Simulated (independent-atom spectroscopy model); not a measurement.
Mg₂SnO₄: microprobe k-ratios

Material: Mg₂SnO₄, density 4.748 g/cm³ (from a DFT-relaxed cell). Simulated microprobe data: single-scattering Monte Carlo (8000 tracks, Dirac elastic cross sections, Joy-Luo stopping), k-ratios against notional pure-element standards, absorption on the way out, no fluorescence or Coster-Kronig feeding. H to Be give no line. Absorption of lines under 1 keV comes from tables that are poor there, so their k-ratios are uncertain by tens of per cent; lines near an edge of the matrix are ill-defined too.

Beam 10 keV at normal incidence, take-off angle 40°.

```csv
line,mass share (%),k-ratio,k / mass fraction,escaping fraction,mean depth (nm)
Mg Kα,21.0,0.165,0.78,0.65,190
Sn Lα,51.3,0.413,0.80,0.96,150
O Kα,27.7,0.223,0.81,0.55,200
```

Run: 0.36 s of CPU time on 1 thread of Intel(R) Xeon(R) Processor @ 2.60GHz (shared host), peak memory 0.87 GiB. The time includes the standards where they had not yet been cached.
